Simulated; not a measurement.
ZrO2: do energies and stresses tell the same story?

Level of theory: DFT PBE, scalar-relativistic, plane waves, PAW.

Cutoff 420 eV; k points 6×6×6 on the computed 12-atom cell (Γ-centred); Gaussian smearing, width 0.02 eV; no spin polarisation.

Relaxed cell: P2_1/c, a = 5.190 Å, b = 5.242 Å, c = 5.378 Å, α = 90.00°, β = 99.68°, γ = 90.00°, 12 atoms in the primitive cell.

Energies at zero smearing and pressures from the stress tensor, at volumes with shape and atoms relaxed:
| V (Å³/atom) | E − E(first) (meV/atom) | P (GPa) |
| --- | --- | --- |
| 11.298 | 0.00 | 9.69 |
| 11.658 | -16.63 | 5.23 |
| 12.019 | -22.62 | 0.01 |
| 12.379 | -16.69 | -5.11 |
| 12.740 | -0.89 | -8.52 |

Question: Check P = −dE/dV between neighbouring volumes, and get the bulk modulus from the pressures alone.

Answer: With 1 eV/Å³ = 160.2 GPa:
```tsv
middle V (Å³/atom)	−ΔE/ΔV (GPa)	mean P (GPa)
11.478	7.388	7.460
11.839	2.662	2.617
12.199	-2.632	-2.551
12.560	-7.022	-6.812
```

The two differ by 0.21 GPa at most. The mean of two end pressures misses the average over a step by about ΔV² P″/12, up to 0.23 GPa here; with that taken off 0.15 GPa remains, from the finite cutoff, the mesh or the relaxation's tolerance. Around V = 12.019 Å³/atom, the two neighbours give B = −V ΔP/ΔV = 12.019 × 10.34 / 0.721 = 172.3 GPa, against B0 = 163.2 GPa from the Birch–Murnaghan fit of the energies, which describes these points poorly (B0' = 0.1).

Wall time of the runs with 12 atoms in the input, where recorded: PBE fixed-volume relaxation (2 runs), 2.7 min each on 4 threads of AMD EPYC (Zen 3); PBE single point, 3.4 min on 2 threads of AMD EPYC 7571; PBE cell relaxation, 7.5 min on 2 threads of AMD EPYC 7571. This isn't a like-for-like benchmark. The hosts were shared, and the program was a development build.
